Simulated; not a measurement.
Theory: DFT PBE+D3(BJ), scalar-relativistic, plane waves, PAW. All cells share a 420 eV cutoff and Γ-centred k meshes spaced at most about 0.3 Å⁻¹ (2π included). No spin polarisation.

Temperature and zero-point effects are left out.

Two relaxed structures of SiS₂:

A.

```
Si S
1.0
    -2.73000    4.73411    2.76495
     2.73000   -4.73411    2.76495
     2.73000    4.73411   -2.76495
Si S
2 4
Direct
  0.75000 0.75000 0.00000
  0.25000 0.25000 0.00000
  0.87989 0.78454 0.66443
  0.12011 0.21546 0.33557
  0.62011 0.28454 0.90465
  0.37989 0.71546 0.09535
```

B.

```
Si S
1.0
     1.63440    0.94362    5.81428
    -1.63440    0.94362    5.81428
     0.00000   -1.88724    5.81428
Si S
1 2
Direct
  0.50000 0.50000 0.50000
  0.75757 0.75757 0.75757
  0.24243 0.24243 0.24243
```

**Question.** Which is lower in energy, and by how much?

**Answer.** A is lower, by 22 meV/atom. A has space group Ibam (No. 72), 23.8 Å³/atom and a gap of 2.65 eV on its mesh; B has the cadmium chloride type, space group R-3m (No. 166), 17.9 Å³/atom and a gap of 1.11 eV. Counting S atoms around Si (those within 1.25 times the shortest such distance or 1.15 times the sum of covalent radii), A has Si 4 and B has Si 6. In A, Si is surrounded by 4 S at 2.14 Å and 2 Si at 2.76 Å; S is surrounded by 2 Si at 2.14 Å. In B, Si has 6 S at 2.30 Å; around S lie 3 Si at 2.30 Å. Origin: A, reached from a Materials Project cell; B, invented. The lowest form computed isn't among them: it has space group P2_1/c (No. 14), 22.4 Å³/atom, is reached from a Materials Project cell and lies 10 meV/atom below the best shown.

Kohn–Sham gaps at this level usually fall short of measured ones. Cells relaxed within their symmetry can be saddle points. Some structure types and database cells were kept out of the candidates from the start, so a known form may be missing.
